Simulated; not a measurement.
Al2O3: how the energy converges with the cutoff

Al2O3, P1, a = 5.377 Å, b = 5.341 Å, c = 5.309 Å, α, β, γ = 54.5°, 54.6°, 54.5°. The program: PBE, PAW, cutoff varied, Γ-centred 6×6×6 mesh on 10 atoms, Gaussian smearing 0.02 eV; no spin polarisation. Single points at one geometry with displaced atoms, the cutoff alone changed; ΔE is the energy at zero smearing over the run at 600 eV. The runs up to 350 eV lie under the cutoff recommended for these PAW datasets.

| cutoff (eV) | ΔE (meV/atom) |
| --- | --- |
| 200 | 3966.70 |
| 250 | 1097.62 |
| 300 | 278.62 |
| 350 | 58.77 |
| 420 | ? |

Question: Assume ΔE falls exponentially with the cutoff, fit y = ln ΔE against x, the cutoff in eV, to the other rows, and predict the missing value.

Answer: y = 8.286, 7.001, 5.630, 4.074. Means x = 275.0, y = 6.2477; Σ(Δx)² = 12500, ΣΔxΔy = -350.2; the slope is their ratio. y = 13.95 − 0.02801 x, a factor of ten per 82 eV. At 420 eV this gives ΔE = 8.90 meV/atom. The run gave 3.50, a ratio of 2.54. Between neighbouring rows the decay runs from a factor of ten per 57 eV to one per 90 eV, so one exponential is only a rough guide.

This form isn't the usual stable structure of the compound.

7 further runs of this set didn't finish or converge.

Cost: 6 runs of about 4.5 core-minutes in all, on Intel Xeon Processor @ 2.50GHz (Skylake/Cascade Lake) (shared hosts).